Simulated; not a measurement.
The system is Zn.

```
Zn
1.0
     0.00000    1.96478    1.96478
     1.96478    0.00000    1.96478
     1.96478    1.96478    0.00000
Zn
1
Direct
  0.00000 0.00000 0.00000
```

This isn't the form of Zn at room conditions, which is hcp.

| Property | Result |
| --- | --- |
| Program | unnamed code |
| Task | relaxation of cell and atoms |
| Functional | RPBE |
| Dispersion | D3(BJ) |
| Potentials or basis | built-in PAW |
| Cutoff | 420 eV (not typed: the program's choice for these potentials) |
| k mesh | 12 × 12 × 12 |
| Occupations | fermi-dirac, width 0.05 eV |
| Spin | no spin polarisation |

At the start: volume 15.17 Å³/atom.

Task: How do energy, volume and symmetry change on relaxing?

Result: It ends after 8 steps and the volume is 12.03 Å³/atom (-20.7 %); space group Fm-3m (No. 225, to 0.05 Å).

Step by step:
```
step  energy change (eV)  largest force (eV/Å)  volume (Å³)
   1              0.0000                0.0000        15.17
   2             -0.2262                0.0000        13.06
   3             -0.2469                0.0000        11.40
   4             -0.2642                0.0000        12.13
   5             -0.2647                0.0000        12.04
   6             -0.2622                0.0000        12.04
   7             -0.2622                0.0000        12.03
   8             -0.2622                0.0000        12.03
```

Final structure:
```cif
data_structure
_symmetry_space_group_name_H-M 'P 1'
_symmetry_Int_Tables_number 1
_cell_length_a 2.5722
_cell_length_b 2.5722
_cell_length_c 2.5722
_cell_angle_alpha 60.000
_cell_angle_beta 60.000
_cell_angle_gamma 60.000
_cell_volume 12.03
loop_
_atom_site_label
_atom_site_type_symbol
_atom_site_fract_x
_atom_site_fract_y
_atom_site_fract_z
_atom_site_occupancy
Zn1 Zn 0.00000 0.00000 0.00000 1
```

Caveat: the volume moved by over 15 %; the plane-wave basis is chosen anew once the cell has moved, so the energies of steps on either side of that aren't comparable; pairwise dispersion overbinds metals, which lowers pressure and volume; the PAW data sets come from PBE, with cores solved anew for the run's functional, which leaves a small shift of forces and pressure.

The RPBE+D3(BJ) cell relaxation behind this needed 4.5 s (wall time) on 2 threads of Arm Neoverse V1, with a peak memory of 0.28 GiB. Command: `dft run input.yaml --threads 2 --pin off --max-ram 5632MiB --backend cpu --events-out ev --progress --plain --runs-dir out`. The host was shared, so the time is rough. The program was a development build.
